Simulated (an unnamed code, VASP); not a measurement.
## TiSi: VASP and the unnamed code over several settings

```
Ti Si
1.0
     1.82821   -2.13165    0.00000
     1.82821    2.13165    0.00000
     0.00000    0.00000    3.82913
Ti Si
1 1
Direct
  0.50000 0.50000 0.00000
  0.00000 0.00000 0.50000
```

Change from the starting cell: volume scaled by 1.02.

Single points on this cell with VASP 6.6.1 and the unnamed code. Each row is one pair of runs. Alike in all rows: spin: off; k mesh: 10 × 10 × 7; smearing: fermi-dirac, width 0.05 eV; VASP's potentials, cutoff: VASP PAW PBE potentials, release 64 (Ti_sv, Si), 520 eV.

```tsv
level	unnamed code's potentials, cutoff	gap on the k mesh at the Fermi level (eV), VASP	gap on the k mesh at the Fermi level (eV), the unnamed code	pressure (GPa), VASP	pressure (GPa), the unnamed code	largest component of the traceless stress (GPa), VASP	largest component of the traceless stress (GPa), the unnamed code
PBE	unnamed-code PAW, 420 eV	none	none	-2.6	-2.6	0.42	0.43
PBE	unnamed-code PAW earlier set, 910 eV	none	none	-2.6	-2.6	0.42	0.42
PBE	JTH PAW, 1230 eV	none	none	-2.6	-2.4	0.42	0.44
PBE	SPMS NC, 707 eV	none	none	-2.6	-2.6	0.42	0.42
PBE	PseudoDojo standard (PBE files), 1143 eV	none	none	-2.6	-2.6	0.42	0.42
PBE	PseudoDojo stringent (PBE files), 1143 eV	none	none	-2.6	-2.6	0.42	0.42
PBE	unnamed-code NC, 1155 eV	none	none	-2.6	-2.6	0.42	0.41
PBEsol	unnamed-code PAW, 420 eV	none	none	-6.7	-6.8	0.48	0.49
```

Pressure (GPa): the two programs differ by at most 0.26; largest component of the traceless stress (GPa): the two programs differ by at most 0.02.

A gap of «none» marks a metal or a gap that the smearing closes.

Caveats: the PAW data sets were made with another functional, which shifts forces and pressure a little (VASP); the PAW data sets come from PBE, with cores solved anew for the run's functional, which leaves a small shift of forces and pressure (unnamed code).

Wall times: PBEsol single point in the unnamed code, 2.8 s on one thread; PBE single point in the unnamed code (7 runs), 2.7 to 7.2 s each on 2 threads. They ran on various Arm Neoverse and Intel Xeon processors. The hosts were shared with other jobs. The unnamed code was a development build.
